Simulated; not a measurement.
## How far is PAW off for GeI2?

```
Ge I
1.0
     4.13000    0.00000    0.00000
    -2.06500    3.57668    0.00000
     0.00000    0.00000    6.79000
Ge I
1 2
Direct
  0.00000 0.00000 0.00000
  0.33333 0.66667 0.25000
  0.66667 0.33333 0.75000
```

Atoms are numbered in the order listed.

The cell is COD entry 9009105, as deposited and not checked against the literature; nothing was relaxed. Its inner coordinates are ideal values, not refined ones.

Spin–orbit coupling is left out, though it moves levels of the heavy atoms by tenths of an eV or more.

All numbers are computed: DFT, PBE, PAW with the program's default frozen-core files, scalar-relativistic; DFT, PBE, all-electron PAW with datasets made for the crystal, scalar-relativistic; DFT, PBE, all-electron LAPW, scalar-relativistic.

For PAW: a Γ-centred 8×8×5 k mesh, Fermi–Dirac smearing of 0.01 eV, cutoff 420 eV, no spin polarisation. The crystal-made all-electron datasets (AE datasets) take a cutoff of 160 eV at this cell. LAPW targets a basis error of 1 meV/atom. The runs share mesh, smearing and spin set-up. Plane-wave (PAW) pressures include the program's estimate of the Pulay term.

Stress and pressure are positive in compression.

Levels count from the top of the valence band.

```csv
quantity,PAW,AE datasets,LAPW
pressure (GPa),4.05,4.06,4.06
stress xx (GPa),4.09,4.10,4.11
stress zz (GPa),3.96,3.97,3.97
"force on I2, z (eV/Å)",0.464,0.466,0.465
band gap (eV),1.858,1.858,1.858
highest filled level at Γ (eV),-1.238,-1.238,-1.238
lowest empty level at Γ (eV),2.080,2.080,2.080
highest filled level at K (eV),-0.848,-0.848,-0.848
lowest empty level at K (eV),4.173,4.172,4.172
highest filled level at H (eV),-0.178,-0.178,-0.178
lowest empty level at H (eV),2.973,2.973,2.973
```

Time and hardware: 3 timed runs behind this (inputs of 3 atoms) took 23 to 52 s of wall time each, on one thread (processor not recorded). The program was a development build.
